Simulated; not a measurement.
Simulated. Plane-wave DFT: natural occupations of the f shells on orthogonalised atomic orbitals at the end of the run, rising, by spin; atoms or cell relaxed as the task says.

```
cell
1.0
    -1.8996   -5.6988    4.8489
    -5.6988    1.8996   -4.8489
     5.6988   -1.8996   -4.8489
Eu Ti O
1 9 20
Direct
  0.3992 0.7938 0.5939
  0.0071 0.9961 0.0058
  0.1949 0.3961 0.8071
  0.7928 0.5977 0.1893
  0.6043 0.2120 0.4017
  0.4907 0.2537 0.7476
  0.0750 0.4304 0.1291
  0.3134 0.8623 0.9621
  0.9002 0.0535 0.3538
  0.7279 0.6553 0.5576
  0.4983 0.0747 0.5438
  0.0867 0.2314 0.9327
  0.2967 0.6443 0.7744
  0.9014 0.8422 0.1436
  0.7092 0.4452 0.3431
  0.3987 0.5562 0.3523
  0.0084 0.7707 0.8036
  0.1951 0.2021 0.5936
  0.7924 0.3970 0.9619
  0.6057 0.9981 0.2069
  0.4949 0.4564 0.9607
  0.0621 0.6123 0.3273
  0.3053 0.0662 0.1609
  0.8995 0.2631 0.5632
  0.7348 0.8605 0.7531
  0.8105 0.8107 0.4074
  0.4018 0.0329 0.8330
  0.5789 0.4215 0.5947
  0.2231 0.6171 0.0450
  0.9910 0.1963 0.2009
```

Starting moments (μB): Eu 6; others 0.

cell charge: -1 e
spin: collinear
scf start: searched state
lower state search: off
functional: PBE
wave cutoff: 420 eV
k mesh: 2, 2, 2
k shift: 0.5, 0.5, 0.5 mesh steps
gaussian smearing: 0.02 eV
task: relax atoms

| hubbard element | hubbard shell | hubbard u eff (eV) |
| --- | --- | --- |
| Eu | f | 6 |

Q: How are the f shells occupied at the end?

A: 

```tsv
shell atom	shell element	shell spin	shell occupation 1 (e)	shell occupation 2 (e)	shell occupation 3 (e)	shell occupation 4 (e)	shell occupation 5 (e)	shell occupation 6 (e)	shell occupation 7 (e)
1	Eu	up	0.05	0.99	0.99	0.99	1	1	1
1	Eu	down	0	0.01	0.01	0.01	0.02	0.02	0.02
```

Caveats: occupations loosely converged; open f or d shells may hold a state above the lowest; the supercell is small.

Cost: 5 timed runs behind this took 2.7 s to 7.7 min of wall time each (median 9.9 s), on 8 threads of Arm Neoverse V1. Of these: PBE single point (30 atoms), 2.7 s; PBE cell relaxation (6 atoms), 9.9 s; PBE phonon run, 57 s; PBE+U relaxation (30 atoms), 7.7 min. Launch command: `dft run input.yaml --threads 8 --pin off --max-ram 16384MiB --backend cpu --events-out ev --progress --plain --runs-dir out`. Each time covers all that its run computed. The hosts were shared, so the times are rough. The program was a development build.
